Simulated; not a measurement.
## Calculated with an electronic-structure code: Hg₃S₂F₂, relaxation

Run with:

```bash
dft run input.yaml --threads 2 --pin off --max-ram 2560MiB --backend cpu --events-out ev --progress --plain --runs-dir out
```

The input file (plane waves):

```yaml
crystal:
  lattice:
    - [-4.106834, 4.106834, 4.106834]
    - [4.106834, -4.106834, 4.106834]
    - [4.106834, 4.106834, -4.106834]
  atoms:
    - { symbol: F, position: [0.08, 0.08, 0.08] }
    - { symbol: F, position: [0.5, 0.0, 0.42] }
    - { symbol: F, position: [0.42, 0.5, 0.0] }
    - { symbol: F, position: [0.0, 0.42, 0.5] }
    - { symbol: S, position: [0.576, 0.576, 0.576] }
    - { symbol: S, position: [0.5, 0.0, 0.924] }
    - { symbol: S, position: [0.924, 0.5, 0.0] }
    - { symbol: S, position: [0.0, 0.924, 0.5] }
    - { symbol: Hg, position: [0.25, 0.578, 0.328] }
    - { symbol: Hg, position: [0.75, 0.922, 0.172] }
    - { symbol: Hg, position: [0.328, 0.25, 0.578] }
    - { symbol: Hg, position: [0.172, 0.75, 0.922] }
    - { symbol: Hg, position: [0.578, 0.328, 0.25] }
    - { symbol: Hg, position: [0.922, 0.172, 0.75] }
  symmetry: { tolerance: 0.0003 }
kpoints:
  mp_grid: { grid: [6, 6, 6], shift: [0, 0, 0] }
magnetization:
  spin_polarized: false
scf:
  occupations: { method: fermi_dirac }
  lower_state_search: "off"
hamiltonian:
  pseudopotentials: { kind: paw }
  xc: pbe
basis:
  ecutwfc: 420
  fft_grid_basis: typed
relax:
  max_steps: 40
  f_tol: 0.03
output:
  forces: true
  stress: true
  eigenvalues: true
  bader: true
  populations: true
  elf: true
  write_potential: true
  volumetric_format: npy
  dos:
    e_range: [-12, 8]
    de: 0.05
    projected: { site_lists: { F: [F], Hg: [Hg], S: [S] } }
  write_density: true
checkpoint:
  read: saved_state
```

Origin of the cell: a database entry, scaled a little.

The smearing width isn't typed, so it takes its default of 0.1 eV.

The saved state is a converged single point of the same cell.

Output (shortened):

```
Warning: output.stress: scf.convergence.dr2_threshold = 1e-7 eV (the SCF's general default) is looser than the 1.4e-9 eV advised for a printed stress (1e-10 eV for each atom of the cell: 14). […]
Pseudopotentials: kind: paw
Pseudopotential: F, paw, valence charge 7, recommended cutoff 420 eV (normal), F.paw
Pseudopotential: S, paw, valence charge 6, recommended cutoff 420 eV (normal), S.paw
Pseudopotential: Hg, paw, valence charge 20, recommended cutoff 420 eV (normal), Hg.paw
Functional definition: PBE
  exchange = pbe_x(kappa = kappa, mu = beta*pi^2/3)
  correlation = pbe_c(beta = beta)
Crystal: 14 atoms, lattice volume = 277.065 Å³
Basis set: ecut = 420 eV, 5425 PW (Γ), exchange–correlation on 96×96×96 points (8 copies of the dense FFT grid, shifted against one another)
Bands: 104, of which v1, the nominal top of the filled ones, is band 86 counted from 1 (85 counted from 0)
[… 10 lines left out …]
Initial density: read from a saved state, or passed on in memory by an earlier SCF of this step, an earlier step, the calling program or the single point that the run made first
Functional: x = pbe(κ = 0.804, μ = 0.219515), c = pbe(β = 0.066725)
SCF iter   1: F=—  HF=-89721.899219 eV  Δρ=6.69e-4  dr2=2.04e-3
SCF iter   2: F=—  HF=-89721.899227 eV  Δρ=3.65e-4  dr2=4.44e-4
SCF iter   3: F=—  HF=-89721.899329 eV  Δρ=2.01e-4  dr2=1.50e-4
SCF iter   4: F=—  HF=-89721.899348 eV  Δρ=6.33e-5  dr2=1.19e-5
SCF iter   5: F=—  HF=-89721.899069 eV  Δρ=1.26e-5  dr2=3.93e-7
SCF iter   6: F=-89721.899069 eV  HF=-89721.899069 eV  Δρ=4.11e-6  dr2=4.77e-8
relax step   1: F+E_penalty+E_count = -89721.899069 eV  Δ(F+E_penalty+E_count) = +0.000e0 eV  max|allowed force component| = 1.335e-1 eV/Å  Δτ_max = 0.0000 Å  (6 SCF iters, accepted)
relax step   2: F+E_penalty+E_count = -89721.925151 eV  Δ(F+E_penalty+E_count) = -2.608e-2 eV  max|allowed force component| = 8.647e-2 eV/Å  Δτ_max = 0.1226 Å  (8 SCF iters, dr2 threshold 1.11e-6 eV, accepted)
relax step   3: F+E_penalty+E_count = -89721.934314 eV  Δ(F+E_penalty+E_count) = -9.163e-3 eV  max|allowed force component| = 3.409e-2 eV/Å  Δτ_max = 0.0197 Å  (7 SCF iters, accepted)
relax step   4: F+E_penalty+E_count = -89721.937838 eV  Δ(F+E_penalty+E_count) = -3.525e-3 eV  max|allowed force component| = 2.033e-2 eV/Å  Δτ_max = 0.0306 Å  (7 SCF iters, accepted)
SCF 4 converged in 7 iterations: F = -89721.937838 eV  dr2 = 6.58e-8
SCF converged after 7 iterations
Free energy (F): -89721.937838 eV
Harris-Foulkes:  -89721.937838 eV  (|F-HF|=1.23e-8)
Internal energy: -89721.937819 eV  (E = F + TS)
E sigma→0 (E₀):  -89721.937829 eV
Entropy (-TS):   -0.000019 eV (-0.001 meV/atom)
Fermi energy:    8.781625 eV
--- Per-component energies (eV) ---
  E_band       = -2904.981546
  E_kinetic    = 4863.309600
  E_local      = -21430.785482  (includes V_loc(G=0)·N_el)
  E_nonlocal   = 850.011304
  E_hartree    = 9032.192086
  E_xc         = -2024.322427
  E_vxc        = -2324.629011  (∫ρ·V_xc dr)
  E_paw        = -62868.167302  (= ΣΔE_a)
  E_vpaw       = -2927.277028  (= ΣTr[D̂ρ^β])
  E_aug_tail   = 0.013818  (compensation charges beyond the density's cutoff)
  E_ewald      = -18144.189416
  E_smearing   = -0.000019  (= −TS)
  Σ components = -89721.937838   (vs F -89721.937838, Δ=0.00e0)
--- Forces (eV/Å), atoms counted from 1 ---
  atom   1  F     -0.004442    -0.004442    -0.004442
  atom   2  F      0.004442     0.004442    -0.004442
  atom   3  F     -0.004442     0.004442     0.004442
  atom   4  F      0.004442    -0.004442     0.004442
  atom   5  S      0.009014     0.009014     0.009014
  atom   6  S     -0.009014    -0.009014     0.009014
  atom   7  S      0.009014    -0.009014    -0.009014
  atom   8  S     -0.009014     0.009014    -0.009014
  atom   9  Hg     0.020333    -0.000000     0.000000
  atom  10  Hg    -0.020333    -0.000000     0.000000
  atom  11  Hg    -0.000000     0.020333     0.000000
  atom  12  Hg     0.000000    -0.020333    -0.000000
  atom  13  Hg     0.000000     0.000000     0.020333
  atom  14  Hg    -0.000000    -0.000000    -0.020333
  max |Σ_I F_I| component: 1.04e-17 eV/Å
--- Stress (GPa, compression-positive) ---
        2.050524      -0.000000       0.000000
       -0.000000       2.050524      -0.000000
        0.000000      -0.000000       2.050524
  P = ⅓ Tr σ = 2.0505 GPa (20.505 kbar)
--- Relaxed structure (4 steps of the walk, 4 accepted, 0 SCFs on fresh bases) ---
  F+E_penalty+E_count = -89721.937838 eV   max|allowed force component| = 2.033e-2 eV/Å
  atoms:
    - { symbol: F, position: [0.060368, 0.060368, 0.060368] }
    - { symbol: F, position: [0.5, 0.0, 0.439632] }
    - { symbol: F, position: [0.439632, 0.5, 6.938e-18] }
    - { symbol: F, position: [0.0, 0.439632, 0.5] }
    - { symbol: S, position: [0.577342, 0.577342, 0.577342] }
    - { symbol: S, position: [0.5, 0.0, 0.922658] }
    - { symbol: S, position: [0.922658, 0.5, 0.0] }
    - { symbol: S, position: [0.0, 0.922658, 0.5] }
    - { symbol: Hg, position: [0.25, 0.577830, 0.327830] }
    - { symbol: Hg, position: [0.750000, 0.922170, 0.172170] }
    - { symbol: Hg, position: [0.327830, 0.25, 0.577830] }
    - { symbol: Hg, position: [0.172170, 0.750000, 0.922170] }
    - { symbol: Hg, position: [0.577830, 0.327830, 0.25] }
    - { symbol: Hg, position: [0.922170, 0.172170, 0.750000] }
--- Löwdin populations: 14 sites ---
  site symbol       q [e]
     0      F      7.7499
     1      F      7.7499
     2      F      7.7499
     3      F      7.7499
     4      S      6.6315
     5      S      6.6315
     6      S      6.6315
     7      S      6.6315
     8     Hg     18.9014
     9     Hg     18.9014
    10     Hg     18.9014
    11     Hg     18.9014
    12     Hg     18.9014
    13     Hg     18.9014
  spilling = 0.006195 (of n_electrons = 172.000000)
--- Bader charges: 14 sites ---
  site symbol  charge [e]  shift [e]
     0      F     -0.7449     0.0000
     1      F     -0.7450     0.0000
     2      F     -0.7450     0.0000
     3      F     -0.7450     0.0000
     4      S     -0.3638     0.0070
     5      S     -0.3639     0.0070
     6      S     -0.3639     0.0070
     7      S     -0.3639     0.0070
     8     Hg      0.7392     0.0047
     9     Hg      0.7392     0.0047
    10     Hg      0.7392     0.0047
    11     Hg      0.7392     0.0047
    12     Hg      0.7392     0.0047
    13     Hg      0.7392     0.0047
  estimated error of the sums over rays = 3.5e-4 e
```

The starting structure.

Space group I2_13 (No. 199); the run's cell has a = 7.113 Å, b = 7.113 Å, c = 7.113 Å, α = 109.47°, β = 109.47°, γ = 109.47°. Shortest distances: Hg–S 2.41 Å, F–Hg 2.64 Å, Hg–Hg 3.45 Å, F–F 3.51 Å, F–S 3.53 Å, S–S 3.54 Å.

The relaxed structure.

Space group I2_13 (No. 199); the run's cell has a = 7.113 Å, b = 7.113 Å, c = 7.113 Å, α = 109.47°, β = 109.47°, γ = 109.47°. Shortest distances: Hg–S 2.41 Å, F–Hg 2.59 Å, F–S 3.44 Å, Hg–Hg 3.45 Å, S–S 3.53 Å.

| Property | Result |
| --- | --- |
| Free energy lowered by | 2.8 meV/atom |
| Final pressure | 2.05 GPa |
| Relaxation steps listed | 4 |
| Gap on the mesh | 1.96 eV |

Caveats: no spin-orbit coupling, though heavy elements are present; the SCF threshold is looser than advised for a stress; the relaxation held the start's symmetry, so the end may be a saddle point.

The run took 2.5 min on 2 threads of Arm Neoverse V2, on a shared host, peak memory 0.83 GiB, from a saved density.
